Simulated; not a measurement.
## LiCSN: do the settings matter for the field gradients?

This input was run with an electronic-structure code:

```yaml
crystal:
  lattice:
    - [12.343091, 0.0, 0.0]
    - [0.0, 3.858783, 0.0]
    - [0.0, 0.0, 5.345396]
  atoms:
    - { symbol: Li, position: [0.901234, 0.25, 0.438641] }
    - { symbol: Li, position: [0.401234, 0.25, 0.061359] }
    - { symbol: Li, position: [0.098766, 0.75, 0.561359] }
    - { symbol: Li, position: [0.598766, 0.75, 0.938641] }
    - { symbol: C, position: [0.609468, 0.25, 0.389557] }
    - { symbol: C, position: [0.109468, 0.25, 0.110443] }
    - { symbol: C, position: [0.390532, 0.75, 0.610443] }
    - { symbol: C, position: [0.890532, 0.75, 0.889557] }
    - { symbol: S, position: [0.685827, 0.25, 0.63771] }
    - { symbol: S, position: [0.185827, 0.25, 0.86229] }
    - { symbol: S, position: [0.314173, 0.75, 0.36229] }
    - { symbol: S, position: [0.814173, 0.75, 0.13771] }
    - { symbol: "N", position: [0.554715, 0.25, 0.205815] }
    - { symbol: "N", position: [0.054715, 0.25, 0.294185] }
    - { symbol: "N", position: [0.445285, 0.75, 0.794185] }
    - { symbol: "N", position: [0.945285, 0.75, 0.705815] }
kpoints:
  mp_grid: { grid: [3, 7, 5] }
scf:
  occupations: { method: fermi_dirac, width: 0.02 }
  max_iter: 100
hamiltonian:
  xc: pbe
  pseudopotentials: { kind: paw }
output:
  forces: true
  stress: true
  populations: true
  efg:
    quadrupole_moments_barn: { Li: -0.0401, S: -0.0694, "N": 0.02044 }
    contact_densities: true
magnetization:
  spin_polarized: true
  initial_magnetization: 1
```

```sh
dft run input.yaml --threads 1 --pin off --max-ram 2560MiB --backend cpu --events-out ev --progress --plain --runs-dir out
```

It converged. Of its output the block on the nuclei alone is shown, without the SCF iterations, energies, forces and stress (one atom of each set):

```
--- PAW observables at the nuclei: V_zz in 10²¹ V/m², potentials from the cell's mean, atoms counted from 1 ---
  atom   1  Li V_zz =    -0.106576   η = 0.4314   by run symmetry: allowed   C_q = +0.1033 MHz
            electrostatic potential = -164.352904 V   contact ρ = 94.296635 e/Å³   contact ρ_s (e/Å³): all electrons +0.000001, valence +0.000001
  atom   5  C  V_zz =    -3.293137   η = 0.0457   by run symmetry: allowed
            electrostatic potential = -408.430932 V   contact ρ = 869.569974 e/Å³   contact ρ_s (e/Å³): all electrons +0.000000, valence +0.000000
  atom   9  S  V_zz =   +21.196910   η = 0.0517   by run symmetry: allowed   C_q = -35.5702 MHz
            electrostatic potential = -1628.183502 V   contact ρ = 19767.515753 e/Å³   contact ρ_s (e/Å³): all electrons -0.000007, valence -0.000007
  atom  13  N  V_zz =    -3.496320   η = 0.0338   by run symmetry: allowed   C_q = -1.7280 MHz
            electrostatic potential = -509.018662 V   contact ρ = 1416.391563 e/Å³   contact ρ_s (e/Å³): all electrons -0.000004, valence -0.000005
```

Question: Can these gradients be trusted, and how do they compare with a run on standard settings?

Answer: They agree with the standard run. Against the standard input the change is `magnetization`: not typed → {spin_polarized: true, initial_magnetization: 1}; `scf.max_iter`: not typed → 100. A site carries the number of its first atom; V_zz in 10²¹ V/m².

| site | atom | V_zz standard | η standard | V_zz here | η here |
| --- | --- | --- | --- | --- | --- |
| Li | 1 | -0.11 | 0.43 | -0.11 | 0.43 |
| C | 5 | -3.29 | 0.05 | -3.29 | 0.05 |
| S | 9 | 21.2 | 0.05 | 21.2 | 0.05 |
| N | 13 | -3.50 | 0.03 | -3.50 | 0.03 |

All printed values agree. SCF iterations: 6 and 15. New warnings: seeded moment not kept.

On the reference run: The largest force is 0.6 eV/Å, so the atoms aren't at the calculated equilibrium and relaxing them would move these values. With these PAW files V_zz is typically within 2 to 3 % of all-electron values, but misses above 10 % occur on Li.

Timing: of two timed runs behind this (inputs of 16 atoms), the shorter needed 28 s of wall time and the longer 78 s, on one thread of Intel Xeon Platinum 8259CL (Skylake/Cascade Lake). The hosts were shared, so the times are rough. The program was a development build.
